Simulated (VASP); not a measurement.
**CdTe: relaxation of cell and atoms with r2SCAN+rVV10**

The system is CdTe.

```
Cd Te
1.0
     4.63327    0.00000    0.00000
    -2.31663    4.01253    0.00000
     0.00000    0.00000    7.60243
Cd Te
2 2
Direct
  0.33333 0.66667 0.00036
  0.66667 0.33333 0.50036
  0.33333 0.66667 0.37464
  0.66667 0.33333 0.87464
```

Measurements of this composition are mostly on another form, of space group No. 216.

```yaml
Program: VASP 6.6.1
Task: relaxation of cell and atoms
Functional: r2SCAN
Dispersion: rVV10
Potentials_or_basis: VASP PAW PBE potentials, release 64 (Cd, Te)
Cutoff: 600 eV
k_mesh: 9 × 9 × 4
Occupations: gaussian, width 0.02 eV
Spin: no spin polarisation
Further_INCAR_settings: ALGO = Normal; EDIFF = 1e-07; IBRION = 2; EDIFFG = -0.005; NSW = 90; ISIF = 3
```

```
Relaxed volume                         : 34.79 Å³/atom
Relaxed cell                           : a = 4.609 Å, b = 4.609 Å, c = 7.563 Å, α = 90.00°, β = 90.00°, γ = 120.00°
Space group after relaxing (to 0.05 Å) : P6_3mc (No. 186)
Energy gained by relaxing              : 1.1 meV/atom
Ionic steps                            : 3
Pressure after relaxing                : 0.0 GPa
Largest force after relaxing           : 0.003 eV/Å
Band gap on the k mesh                 : 1.21 eV, direct
```

Forces on the atoms (eV/Å):
```
Cd   0.000  0.000  0.003
Cd   0.000  0.000  0.003
Te   0.000  0.000 -0.003
Te   0.000  0.000 -0.003
```

Step by step:
```tsv
step	energy change (eV)	largest force (eV/Å)	pressure (GPa)	volume (Å³)
1	0.0000	0.0008	-0.63	141.34
2	-0.0039	0.0038	0.20	138.52
3	-0.0043	0.0031	0.00	139.16
```

Final structure:
```cif
data_structure
_symmetry_space_group_name_H-M 'P 1'
_symmetry_Int_Tables_number 1
_cell_length_a 4.6094
_cell_length_b 4.6094
_cell_length_c 7.5632
_cell_angle_alpha 90.000
_cell_angle_beta 90.000
_cell_angle_gamma 120.000
_cell_volume 139.16
loop_
_atom_site_label
_atom_site_type_symbol
_atom_site_fract_x
_atom_site_fract_y
_atom_site_fract_z
_atom_site_occupancy
Cd1 Cd 0.33333 0.66667 0.00037 1
Cd2 Cd 0.66667 0.33333 0.50037 1
Te1 Te 0.33333 0.66667 0.37463 1
Te2 Te 0.66667 0.33333 0.87463 1
```

Levels at points of the mesh, in eV from the valence-band top:
```tsv
k point	band 15	band 16	band 17	band 18	band 19	band 20	band 21	band 22
(0.00, 0.00, 0.00)	-0.78	-0.07	0.00	0.00	1.21	2.01	4.93	4.93
(0.00, 0.00, 0.50)	-0.42	-0.42	-0.42	-0.42	2.41	2.41	5.38	5.38
```

It took 24 min on 1 thread of Intel(R) Xeon(R) Platinum 8559C (Emerald Rapids), with other jobs on the host, peak memory 0.78 GiB.

Caveat: the PAW data sets were made with another functional, which shifts forces and pressure a little; spin-orbit coupling is left out, which moves the levels of the heavy elements. r2SCAN opens gaps a little over a GGA but as a rule still falls short of measured ones.
